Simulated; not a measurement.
**Gradients around a point defect in HfO2 with fluorine replacing O**

Defect: fluorine replacing O, cell charge +1, 24 atoms; a supercell of HfO2 (baddeleyite type, P2_1/c) built from a computed structure from the Materials Project (it need not be an observed phase), with the ions relaxed around the defect (PBE).

```
CELL_PARAMETERS angstrom
-0.87617 5.15064 5.20295
4.21801 0.00000 5.20295
5.09418 5.15064 0.00000
ATOMIC_POSITIONS crystal
Hf 0.43675 0.26378 0.01503
Hf 0.94353 0.76347 0.51337
Hf 0.50657 0.27763 0.45979
Hf 0.01476 0.77966 0.94434
Hf 0.05205 0.23852 0.48689
Hf 0.55835 0.74702 0.98145
Hf 0.99813 0.21668 0.05434
Hf 0.48468 0.72426 0.55295
F 0.64835 0.32968 0.09868
O 0.13782 0.84359 0.60266
O 0.10250 0.41603 0.13883
O 0.60080 0.91642 0.64061
O 0.85703 0.16050 0.39336
O 0.37098 0.64780 0.90280
O 0.40136 0.08635 0.35734
O 0.89289 0.58098 0.86594
O 0.30619 0.03690 0.03703
O 0.79836 0.53433 0.54094
O 0.04481 0.12265 0.80184
O 0.54200 0.61455 0.29869
O 0.19549 0.46672 0.45780
O 0.69838 0.97258 0.95735
O 0.44612 0.38109 0.70210
O 0.96209 0.87882 0.19587
```

Atom numbers follow the list; atoms alike are taken as one site, whose name carries the number of the first.

The defect sits at fractional position (0.6483, 0.3297, 0.0987).

Level of theory: DFT, PBE, plane waves and PAW, scalar-relativistic, 420 eV cutoff, Γ-centred 3×3×3 k-points, Fermi–Dirac smearing 0.01 eV, cell charge +1.

C_Q = eQV_zz/h, which is 24.18 MHz for Q = 1 b and V_zz = 10²¹ V/m²; η = (V_xx − V_yy)/V_zz.

Moments used: Q(177Hf) = 3365 mb; Q(17O) = -25.58 mb. A dash for C_Q marks nuclei without such a moment.

The last gradient column comes from a run on the pure host: its own cell of 12 atoms at the same lattice, PBE, 6×5×5 k-points, ions relaxed with PBE. Small differences can come from the two k-meshes. Its pressure is 8 GPa.

Q: List the sites by distance from the defect with their parameters.

A: The run is not spin-polarised.

```json
{"site": "F", "atoms alike": "1", "distance (Å)": "0.00", "V_zz (10²¹ V/m²)": "2.60", "η": "0.77", "C_Q (MHz)": "–", "V_zz (η) in the pure host": "O 1.09 (0.91)"}
{"site": "Hf1", "atoms alike": "1", "distance (Å)": "2.16", "V_zz (10²¹ V/m²)": "16.04", "η": "0.92", "C_Q (MHz)": "1305", "V_zz (η) in the pure host": "12.30 (0.18)"}
{"site": "Hf7", "atoms alike": "1", "distance (Å)": "2.24", "V_zz (10²¹ V/m²)": "19.55", "η": "0.59", "C_Q (MHz)": "1590", "V_zz (η) in the pure host": "12.30 (0.18)"}
{"site": "Hf3", "atoms alike": "1", "distance (Å)": "2.31", "V_zz (10²¹ V/m²)": "26.7", "η": "0.60", "C_Q (MHz)": "2174", "V_zz (η) in the pure host": "12.30 (0.18)"}
{"site": "Hf6", "atoms alike": "1", "distance (Å)": "2.36", "V_zz (10²¹ V/m²)": "18.03", "η": "0.49", "C_Q (MHz)": "1467", "V_zz (η) in the pure host": "12.30 (0.18)"}
{"site": "O14", "atoms alike": "1", "distance (Å)": "2.52", "V_zz (10²¹ V/m²)": "-0.97", "η": "0.83", "C_Q (MHz)": "0.600", "V_zz (η) in the pure host": "1.09 (0.91)"}
{"site": "Hf5", "atoms alike": "1", "distance (Å)": "4.29", "V_zz (10²¹ V/m²)": "14.63", "η": "0.14", "C_Q (MHz)": "1191", "V_zz (η) in the pure host": "12.30 (0.18)"}
{"site": "O10", "atoms alike": "1", "distance (Å)": "5.01", "V_zz (10²¹ V/m²)": "-1.18", "η": "0.86", "C_Q (MHz)": "0.731", "V_zz (η) in the pure host": "1.09 (0.91)"}
```

The nearest sites are listed, then the nearest (where missing) and the farthest of each element: 8 of 24 sites, with |V_zz| up to 14.43 on the others.

Against the pure host, among the host's own atoms, the gradient tensor moves most on Hf3 at 2.31 Å, by 20.5 along its most changed direction (V_zz from 12.30 to 26.7); on O10, the farthest listed (5.01 Å), it moves by 0.26. On Hf6, O14 and O10 the largest value lies along another axis than in the host, so the two V_zz can't be compared directly.

The impurity has 4 Hf at 2.16–2.36 Å.

The defect repeats with the cell of 24 atoms, so it feels its images. Hf5 and O10 lie about as near to a second image as to the first, so V_zz and η there (zeros too) aren't those beside a lone defect. A uniform background compensates the cell's charge. Without spin–orbit coupling the gradients at and beside Hf can be off by some per cent, at some sites by more. The cell keeps the host's lattice, and with the defect in it the PBE pressure is 12 GPa (in a charged cell this depends on the convention for the mean potential). Where η is near 1 the sign of V_zz means little.

The relaxation (6 steps) took 8.2 min of wall time (8.2 min of CPU time) and 1 GiB at its peak, on 1 thread of Arm Neoverse V2 (aarch64; 8 cores open to the job, memory cap 3.0 GiB, no GPU), a shared host with a load of 0.2 a core.
